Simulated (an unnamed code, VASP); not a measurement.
## Cr: VASP beside the unnamed code

File INCAR:

```
PREC = Accurate ; ENCUT = 520
EDIFF = 1E-6 ; ISMEAR = 0
SIGMA = 0.15 ; LREAL = False
LASPH = True ; NELM = 60
ALGO = Fast ; ISIF = 2
LWAVE = False ; LCHARG = False
GGA = PE ; NBANDS = 12
```

KPOINTS

```
Automatic mesh
0
Gamma
  24 24 24
```

File POSCAR:

```
Cr
1.0
   -1.4996280000      1.4996280000      1.3265940000
    1.4996280000     -1.4996280000      1.3265940000
    1.4996280000      1.4996280000     -1.3265940000
Cr
1
Direct
    0.0000000000      0.0000000000      0.0000000000
```

Input for the unnamed code:

```yaml
crystal:
  lattice:
    - [-1.499628, 1.499628, 1.326594]
    - [1.499628, -1.499628, 1.326594]
    - [1.499628, 1.499628, -1.326594]
  atoms:
    - { symbol: Cr, position: [0.0, 0.0, 0.0] }
basis:
  ecutwfc: 420
kpoints:
  mp_grid: { grid: [24, 24, 24] }
hamiltonian:
  xc: pbe
scf:
  occupations: { method: gaussian, width: 0.15 }
output:
  forces: true
  stress: true
  eigenvalues: true
```

Change from the starting cell: strain +0.040 along x and y, -0.080 along z, atoms carried along.

Alike in both runs: task single point; functional PBE; k mesh 24 × 24 × 24; occupations gaussian, width 0.15 eV; no spin polarisation.

```csv
,VASP,unnamed code
version,VASP 6.6.1,unnamed code
potentials or method,"VASP PAW PBE potentials, release 64 (Cr_pv)","scalar-relativistic, plane waves, PAW"
plane-wave cutoff (eV),520,420
valence electrons in the cell,12,14
```

The unnamed code gave:

* gap on the k mesh at the Fermi level (eV): none
* pressure (GPa): -5.5
* largest component of the traceless stress (GPa): 24.33

Problem. Estimate VASP's values.

Solution. gap on the k mesh at the Fermi level (eV): none; pressure (GPa): -6.1; largest component of the traceless stress (GPa): 24.08.

A gap of «none» marks a metal or a gap that the smearing closes. The functional is the same, so the differences come from potentials, cutoffs and numerics. The two sets of potentials don't hold the same shells in valence.

Caveats: the run has no spin polarisation. Spin polarisation is off, so any magnetic state and its effect on volume and gap are missing.

Run times:

|  | VASP | unnamed code |
| --- | --- | --- |
| wall time | not given | 5.8 s |
| run on | 1 core | 1 thread |
| processor | Intel Xeon 6975P-C (Granite Rapids) | Arm Neoverse V2 |
| launch command | `mpirun -np 1 vasp_std > vasp.out` | `dft run input.yaml --threads 1 --pin off --max-ram 2560MiB --backend cpu --events-out ev --progress --plain --runs-dir out` |

Each time is that of a single run on a shared host, so it is rough. A time includes anything else that the run computed. The unnamed code was a development build.
